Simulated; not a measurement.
All numbers below come from DFT PBE, scalar-relativistic, plane waves, PAW. Cutoff 420 eV, Γ-centred meshes of about 0.25 Å⁻¹ or finer for metals and 0.3 Å⁻¹ for insulators (2π included), Gaussian smearing. Collinear spin where magnetic atoms keep a moment.

All energies are static (0 K, no zero-point motion).

Two relaxed structures of Fe2As:

A. (ferromagnetic moments up to 2.5 μB)

```cif
data_structure
_symmetry_space_group_name_H-M 'P4/nmm:1'
_symmetry_Int_Tables_number 129
_cell_length_a 3.6717
_cell_length_b 3.6717
_cell_length_c 5.7701
_cell_angle_alpha 90.000
_cell_angle_beta 90.000
_cell_angle_gamma 90.000
_cell_volume 77.79
loop_
_atom_site_label
_atom_site_type_symbol
_atom_site_symmetry_multiplicity
_atom_site_Wyckoff_symbol
_atom_site_fract_x
_atom_site_fract_y
_atom_site_fract_z
_atom_site_occupancy
Fe1 Fe 2 a 0.00000 0.00000 0.00000 1
Fe2 Fe 2 c 0.50000 0.00000 0.68507 1
As1 As 2 c 0.50000 0.00000 0.26499 1
```

B. (ferromagnetic moments up to 1.8 μB)

```cif
data_structure
_symmetry_space_group_name_H-M 'P-3m1'
_symmetry_Int_Tables_number 164
_cell_length_a 3.9440
_cell_length_b 3.9440
_cell_length_c 2.7839
_cell_angle_alpha 90.000
_cell_angle_beta 90.000
_cell_angle_gamma 120.000
_cell_volume 37.50
loop_
_atom_site_label
_atom_site_type_symbol
_atom_site_symmetry_multiplicity
_atom_site_Wyckoff_symbol
_atom_site_fract_x
_atom_site_fract_y
_atom_site_fract_z
_atom_site_occupancy
Fe1 Fe 2 d 0.33333 0.66667 0.74128 1
As1 As 1 a 0.00000 0.00000 0.00000 1
```

Question: Which is lower in energy, and by how much?

Answer: A is lower, by 173 meV/atom. A has the Cu2Sb type, space group P4/nmm (No. 129), 13.0 Å³/atom and no gap on its mesh; B has space group P-3m1 (No. 164), 12.5 Å³/atom and no gap. Counting As atoms around Fe (those within 1.25 times the shortest such distance or 1.15 times the sum of covalent radii; a slash parts the counts of unlike sites), A has Fe 4/5 and B has Fe 3. The lower one is the more open, so pressure narrows the difference. In A, around Fe on a site of symmetry -4m2 lie 4 As at 2.39 Å and 8 Fe at 2.58–2.60 Å; Fe on a site of symmetry 4mm is surrounded by 1 As at 2.42 Å, 4 Fe at 2.58 Å and 4 As at 2.61 Å; As has 5 Fe at 2.39–2.42 Å and 4 Fe at 2.61 Å. In B, Fe is surrounded by 3 As at 2.39 Å, 8 Fe at 2.64–2.78 Å and 3 As at 3.07 Å; around As lie 6 Fe at 2.39 Å, 2 As at 2.78 Å and 6 Fe at 3.07 Å. Both come from trial cells of a structure search. A has the structure into which a cell as deposited in COD relaxes.

The magnetic state reached may not be the lowest. Cells relaxed within their symmetry can be saddle points. Some types were kept out of the candidates beforehand, so the set may lack a known form.

Wall times, where recorded: PBE cell relaxation (4 runs, 3 to 6 atoms), 2 to 7.5 min each on one thread; PBE phonon run, 15 min on 3 threads. They ran on Intel Xeon at 2.7 GHz. Launch command of the longest: `dft run input.yaml --threads 3 --pin off --max-ram 7680MiB --backend cpu --events-out ev --progress --plain --runs-dir out`. This isn't a like-for-like benchmark. The hosts were shared with other jobs. The program was a development build.
